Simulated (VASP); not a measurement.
# FeS2 (Pa-3) in VASP: notebook

FeS2 is run at these levels: PBE; tasks: single point, relaxation of cell and atoms.

Everything below comes from runs of VASP 6.6.1. Logs are shortened: lines on timing, memory, paths and dates and some standing lists are left out, and cuts for length are marked.

### 1 The cell of the first run

It takes space group Pa-3 (No. 205, cubic). The conventional cell has a = 5.403 Å, b = 5.403 Å, c = 5.403 Å, α = 90.00°, β = 90.00°, γ = 90.00°. Within 3.0 Å of Fe (site symmetry -3) lie 6 S at 2.25 Å. Within 2.9 Å of S (site symmetry 3) lie 1 S at 2.20 Å and 3 Fe at 2.25 Å.

### 2 Single point, PBE

INCAR reads:

```
SYSTEM = FeS2
PREC     = Accurate       ! precision mode
ENCUT    = 520            ! plane-wave cutoff, eV
EDIFF    = 1E-7           ! SCF threshold, eV
ISMEAR   = 0              ! smearing method
SIGMA    = 0.02           ! smearing width, eV
LREAL    = .False.        ! projectors in reciprocal space
LASPH    = .True.         ! aspherical terms in the spheres
NELM     = 80             ! most SCF steps
ALGO     = Normal         ! electronic algorithm
ISIF     = 2              ! what is computed and relaxed
LWAVE    = .False.        ! write WAVECAR
LCHARG   = .False.        ! write CHGCAR
GGA      = PE             ! functional
NBANDS   = 52             ! bands
```

KPOINTS reads:

```
regular mesh
0
Gamma
  6 6 6
  0 0 0
```

POSCAR reads:

```
FeS2
1.0
    5.4032679822      0.0000000000      0.0000000000
    0.0000000000      5.4032679822      0.0000000000
    0.0000000000      0.0000000000      5.4032679822
Fe S
4 8
Direct
    0.0000000000      0.0000000000      0.0000000000
    0.5000000000      0.0000000000      0.5000000000
    0.5000000000      0.5000000000      0.0000000000
    0.0000000000      0.5000000000      0.5000000000
    0.3826500837      0.3826500837      0.3826500837
    0.1173499163      0.6173499163      0.8826500837
    0.8826500837      0.1173499163      0.6173499163
    0.6173499163      0.8826500837      0.1173499163
    0.6173499163      0.6173499163      0.6173499163
    0.8826500837      0.3826500837      0.1173499163
    0.1173499163      0.8826500837      0.3826500837
    0.3826500837      0.1173499163      0.8826500837
```

Potentials or basis: VASP PAW PBE potentials, release 64 (Fe, S).

Started as:

```sh
$ cat potpaw_PBE.64/Fe/POTCAR potpaw_PBE.64/S/POTCAR > POTCAR
$ mpirun -np 1 vasp_std > vasp.out
```

OUTCAR:

```text
SYSTEM = FeS2
   PREC = Accurate
   ENCUT = 520
   EDIFF = 1E-7
   ISMEAR = 0
   LREAL = .False.
   LASPH = .True.
   NELM = 80
   ISIF = 2
   GGA = PE

 ion  position               nearest neighbor table
   1  0.000  0.000  0.000-   6 2.25   7 2.25   8 2.25  10 2.25  11 2.25  12 2.25
   2  0.500  0.000  0.500-   5 2.25   7 2.25   8 2.25   9 2.25  11 2.25  12 2.25
   3  0.500  0.500  0.000-   5 2.25   6 2.25   8 2.25   9 2.25  10 2.25  12 2.25
   4  0.000  0.500  0.500-   5 2.25   6 2.25   7 2.25   9 2.25  10 2.25  11 2.25
   5  0.383  0.383  0.383-   9 2.20   3 2.25   4 2.25   2 2.25
   6  0.117  0.617  0.883-  10 2.20   3 2.25   4 2.25   1 2.25
   7  0.883  0.117  0.617-  11 2.20   2 2.25   4 2.25   1 2.25
   8  0.617  0.883  0.117-  12 2.20   2 2.25   3 2.25   1 2.25
   9  0.617  0.617  0.617-   5 2.20   3 2.25   4 2.25   2 2.25
  10  0.883  0.383  0.117-   6 2.20   3 2.25   4 2.25   1 2.25
  11  0.117  0.883  0.383-   7 2.20   2 2.25   4 2.25   1 2.25
  12  0.383  0.117  0.883-   8 2.20   2 2.25   3 2.25   1 2.25

  LATTYP: Found a simple cubic cell.
 ALAT       =     5.4032679822

  Lattice vectors:

 A1 = (   5.4032679822,   0.0000000000,   0.0000000000)
 A2 = (   0.0000000000,   5.4032679822,   0.0000000000)
 A3 = (   0.0000000000,   0.0000000000,   5.4032679822)

Analysis of symmetry for initial positions (statically):
=====================================================================
 Subroutine PRICEL returns:
 Original cell was already a primitive cell.

 Routine SETGRP: Setting up the symmetry group for a
 simple cubic supercell.

 Subroutine GETGRP returns: Found 24 space group operations
 (whereof  6 operations were pure point group operations)
 out of a pool of 48 trial point group operations.

The static configuration has the point symmetry S_6 .
 The point group associated with its full space group is T_h .

Analysis of symmetry for dynamics (positions and initial velocities):
=====================================================================
 Subroutine PRICEL returns:
 Original cell was already a primitive cell.

 Routine SETGRP: Setting up the symmetry group for a
 simple cubic supercell.

 Subroutine GETGRP returns: Found 24 space group operations
 (whereof  6 operations were pure point group operations)
 out of a pool of 48 trial point group operations.

The dynamic configuration has the point symmetry S_6 .
 The point group associated with its full space group is T_h .

 Subroutine INISYM returns: Found 24 space group operations
 (whereof  6 operations are pure point group operations),
 and found     1 'primitive' translations

----------------------------------------------------------------------------------------

                                     Primitive cell

  volume of cell :     157.7501

  direct lattice vectors                    reciprocal lattice vectors
     5.403267982  0.000000000  0.000000000     0.185073182  0.000000000  0.000000000
     0.000000000  5.403267982  0.000000000     0.000000000  0.185073182  0.000000000
     0.000000000  0.000000000  5.403267982     0.000000000  0.000000000  0.185073182

  length of vectors
     5.403267982  5.403267982  5.403267982     0.185073182  0.185073182  0.185073182

  position of ions in fractional coordinates (direct lattice)
     0.000000000  0.000000000  0.000000000
     0.500000000  0.000000000  0.500000000
     0.500000000  0.500000000  0.000000000
     0.000000000  0.500000000  0.500000000
     0.382650084  0.382650084  0.382650084
     0.117349916  0.617349916  0.882650084
     0.882650084  0.117349916  0.617349916
     0.617349916  0.882650084  0.117349916
     0.617349916  0.617349916  0.617349916
     0.882650084  0.382650084  0.117349916
     0.117349916  0.882650084  0.382650084
     0.382650084  0.117349916  0.882650084

  ion indices of the primitive-cell ions
   primitive index   ion index
                 1           1
                 2           2
                 3           3
                 4           4
                 5           5
                 6           6
                 7           7
                 8           8
                 9           9
                10          10
                11          11
                12          12

----------------------------------------------------------------------------------------

 KPOINTS: regular mesh

Automatic generation of k-mesh.
 Grid dimensions read from file:
 generate k-points for:    6    6    6

 Generating k-lattice:

  Cartesian coordinates                     Fractional coordinates (reciprocal lattice)
     0.030845530  0.000000000  0.000000000     0.166666667  0.000000000  0.000000000
     0.000000000  0.030845530  0.000000000     0.000000000  0.166666667  0.000000000
     0.000000000  0.000000000  0.030845530     0.000000000  0.000000000  0.166666667

  Length of vectors
     0.030845530  0.030845530  0.030845530

  Shift w.r.t. Gamma in fractional coordinates (k-lattice)
     0.000000000  0.000000000  0.000000000

 Subroutine IBZKPT returns following result:
 ===========================================

 Found     24 irreducible k-points:

 Following reciprocal coordinates:
            Coordinates               Weight
  0.000000  0.000000  0.000000      1.000000
  0.166667  0.000000  0.000000      6.000000
  0.333333  0.000000  0.000000      6.000000
  0.500000  0.000000  0.000000      3.000000
  0.166667  0.166667  0.000000     12.000000
  0.333333  0.166667  0.000000     12.000000
[... 16 lines left out ...]
  0.500000  0.500000  0.333333      6.000000
  0.500000  0.500000  0.500000      1.000000
   k-points           NKPTS =     24   k-points in BZ     NKDIM =     24   number of bands    NBANDS=     52
   number of dos      NEDOS =    301   number of ions     NIONS =     12
   total plane-waves  NPLWV =  64000
   dimension x,y,z NGX =    40 NGY =   40 NGZ =   40
   dimension x,y,z NGXF=    80 NGYF=   80 NGZF=   80
   ions per type =               4   8
   NGX,Y,Z   is equivalent  to a cutoff of  12.31, 12.31, 12.31 a.u.
   NGXF,Y,Z  is equivalent  to a cutoff of  24.61, 24.61, 24.61 a.u.
 SYSTEM =  FeS2
   PREC   = accura    normal or accurate (medium, high low for compatibility)
   ISTART =      0    job   : 0-new  1-cont  2-samecut
   ICHARG =      2    charge: 1-file 2-atom 10-const
   ISPIN  =      1    spin polarized calculation?
   LNONCOLLINEAR =      F non collinear calculations
   LSORBIT =      F    spin-orbit coupling
   LASPH  =      T    aspherical Exc in radial PAW
   ENCUT  =  520.0 eV  38.22 Ry    6.18 a.u.  10.05 10.05 10.05*2*pi/ulx,y,z
   NELM   =     80;   NELMIN=  2; NELMDL= -5     # of ELM steps
   EDIFF  = 0.1E-06   stopping-criterion for ELM
   LREAL  =      F    real-space projection
   EDIFFG = 0.1E-05   stopping-criterion for IOM
   NSW    =      0    number of steps for IOM
   IBRION =     -1    ionic relax: 0-MD 1-quasi-New 2-CG
   NFREE  =      0    steps in history (QN), initial steepest desc. (CG)
   ISIF   =      2    stress and relaxation
   ISYM   =      2    0-nonsym 1-usesym 2-fastsym
   POTIM  = 0.5000    time-step for ionic-motion
   TEBEG  =    0.0;   TEEND  =   0.0 temperature during run
   PSTRESS=    0.0 pullay stress
   NELECT =      80.0000    total number of electrons
   NUPDOWN=      -1.0000    fix difference up-down
   EMIN   =  10.00;   EMAX   =-10.00  energy-range for DOS
   EFERMI =   0.00;   METHOD = LEGACY
   ISMEAR =     0;   SIGMA  =   0.02  broadening in eV -4-tet -1-fermi 0-gaus
   EFERMI_NEDOS =   21; number of points for ismear=-14 and -15
   IALGO  =     38    algorithm
   IMIX   =      4    mixing-type and parameters
     AMIX     =   0.40;   BMIX     =  1.00
     AMIX_MAG =   1.60;   BMIX_MAG =  1.00
  volume/ion in A,a.u.               =      13.15        88.71
  Fermi-wavevector in a.u.,A,eV,Ry     =   1.305514  2.467064 23.189331  1.704368
  Thomas-Fermi vector in A             =   2.436378
   LORBIT       =      0    0 simple, 1 ext, 2 COOP (PROOUT), +10 PAW based schemes
   GGA     = PE    functional components
   LHFCALC =     F    Hartree Fock is set to
   AEXX    =    0.0000 exact exchange contribution
   IVDW    =     0    specifies the selected vdW correction
   LEPSILON=     F    determine dielectric tensor
   LRPA    =     F    only Hartree local field effects (RPA)
 non-spin polarized calculation
 Gauss-broadening in eV      SIGMA  =   0.02
  energy-cutoff  :      520.00
  volume of cell :      157.75
 maximum number of plane-waves:      4272
   NGX = 21   NGY = 21   NGZ = 21

 number of electron      80.0000010 magnetization

 Free energy of the ion-electron system (eV)
  ---------------------------------------------------
  ext. energy  EPLUGINS =         0.00000000
  ---------------------------------------------------
  free energy    TOTEN  =       -72.11729226 eV

  energy without entropy =      -72.11729226  energy(sigma->0) =      -72.11729226

 E-fermi :   8.0378     XC(G=0): -11.9340

 val. band max:        7.9008329347   @ k =   0.1667   0.1667   0.1667
 cond. band min:       8.3185920594   @ k =   0.0000   0.0000   0.0000
 fundamental gap:      0.4177591247
 Fermi energy:         8.0378181480

 k-point     1 :       0.0000    0.0000    0.0000
  band No.  band energies     occupation
      1      -8.8735      2.00000
      2      -6.6395      2.00000
      3      -6.6395      2.00000
      4      -6.6395      2.00000
      5      -4.4567      2.00000
      6      -4.4567      2.00000
[... 44 lines left out ...]
     51      11.8564      0.00000
     52      11.8564      0.00000

 k-point     2 :       0.1667    0.0000    0.0000
  band No.  band energies     occupation
      1      -8.7679      2.00000
      2      -6.8792      2.00000
      3      -6.6141      2.00000
      4      -6.6114      2.00000
      5      -4.4202      2.00000
      6      -4.4057      2.00000
[... 44 lines left out ...]
     51      11.3157      0.00000
     52      11.8178      0.00000

 k-point     3 :       0.3333    0.0000    0.0000
  band No.  band energies     occupation
      1      -8.4611      2.00000
      2      -7.4123      2.00000
      3      -6.5597      2.00000
      4      -6.5548      2.00000
      5      -4.3307      2.00000
      6      -4.2538      2.00000
[... 44 lines left out ...]
     51      11.4250      0.00000
     52      11.6685      0.00000
[... 1046 lines left out ...]
 k-point    23 :       0.5000    0.5000    0.3333
  band No.  band energies     occupation
      1      -7.1125      2.00000
      2      -7.1125      2.00000
      3      -7.1125      2.00000
      4      -7.1125      2.00000
      5      -4.6266      2.00000
      6      -4.6266      2.00000
[... 44 lines left out ...]
     51      10.9717      0.00000
     52      10.9717      0.00000

 k-point    24 :       0.5000    0.5000    0.5000
  band No.  band energies     occupation
      1      -7.0496      2.00000
      2      -7.0496      2.00000
      3      -7.0496      2.00000
      4      -7.0496      2.00000
      5      -4.7635      2.00000
      6      -4.7635      2.00000
[... 44 lines left out ...]
     51      11.0444      0.00000
     52      11.0444      0.00000

------------------------ aborting loop because EDIFF is reached ----------------------------------------

  FORCE on cell =-STRESS in cart. coord.  units (eV):
  Direction    XX          YY          ZZ          XY          YZ          ZX
  --------------------------------------------------------------------------------------
  -------------------------------------------------------------------------------------
  Total        0.1107200      0.1107200      0.1107200     -0.0000000      0.0000000      0.0000000
  in kB        1.1245198      1.1245198      1.1245198     -0.0000000      0.0000000      0.0000000
  external PRESSURE =       1.1245198 kB  Pullay stress =       0.0000000 kB

 VOLUME and BASIS-vectors are now :
 -----------------------------------------------------------------------------
  energy-cutoff  :      520.00
  volume of cell :      157.75
      direct lattice vectors                 reciprocal lattice vectors
     5.403267982  0.000000000  0.000000000     0.185073182  0.000000000  0.000000000
     0.000000000  5.403267982  0.000000000     0.000000000  0.185073182  0.000000000
     0.000000000  0.000000000  5.403267982     0.000000000  0.000000000  0.185073182

 POSITION                                       TOTAL-FORCE (eV/Angst)
 -----------------------------------------------------------------------------------
      0.00000      0.00000      0.00000         0.000000      0.000000     -0.000000
      2.70163      0.00000      2.70163         0.000000      0.000000     -0.000000
      2.70163      2.70163      0.00000         0.000000      0.000000     -0.000000
      0.00000      2.70163      2.70163         0.000000      0.000000     -0.000000
      2.06756      2.06756      2.06756         0.046194      0.046194      0.046194
      0.63407      3.33571      4.76919        -0.046194     -0.046194      0.046194
      4.76919      0.63407      3.33571         0.046194     -0.046194     -0.046194
      3.33571      4.76919      0.63407        -0.046194      0.046194     -0.046194
      3.33571      3.33571      3.33571        -0.046194     -0.046194     -0.046194
      4.76919      2.06756      0.63407         0.046194      0.046194     -0.046194
      0.63407      4.76919      2.06756        -0.046194      0.046194      0.046194
      2.06756      0.63407      4.76919         0.046194     -0.046194      0.046194
 -----------------------------------------------------------------------------------
    total drift:                               -0.000000      0.000000     -0.000000

  FREE ENERGIE OF THE ION-ELECTRON SYSTEM (eV)
  ---------------------------------------------------
  free  energy   TOTEN  =       -72.1172922563 eV

  energy  without entropy=      -72.1172922563  energy(sigma->0) =      -72.11729226
```

It took 6.2 min on 1 thread of Intel Xeon 8259CL, shared host; peak memory 0.33 GiB.

What came out:

- Free energy: -72.1173 eV
- Pressure: 0.1 GPa
- Largest force: 0.080 eV/Å
- Band gap on the k mesh: 0.42 eV (least direct gap 0.46 eV)

Forces on the atoms (eV/Å):
```
Fe   0.000  0.000  0.000
Fe   0.000  0.000  0.000
Fe   0.000  0.000  0.000
Fe   0.000  0.000  0.000
S    0.046  0.046  0.046
S   -0.046 -0.046  0.046
S    0.046 -0.046 -0.046
S   -0.046  0.046 -0.046
S   -0.046 -0.046 -0.046
S    0.046  0.046 -0.046
S   -0.046  0.046  0.046
S    0.046 -0.046  0.046
```

Caveat: semilocal functionals underestimate gaps, and a narrow one can read as zero. A k mesh can miss the band edges.

(Part 1 of 2 ends here.)
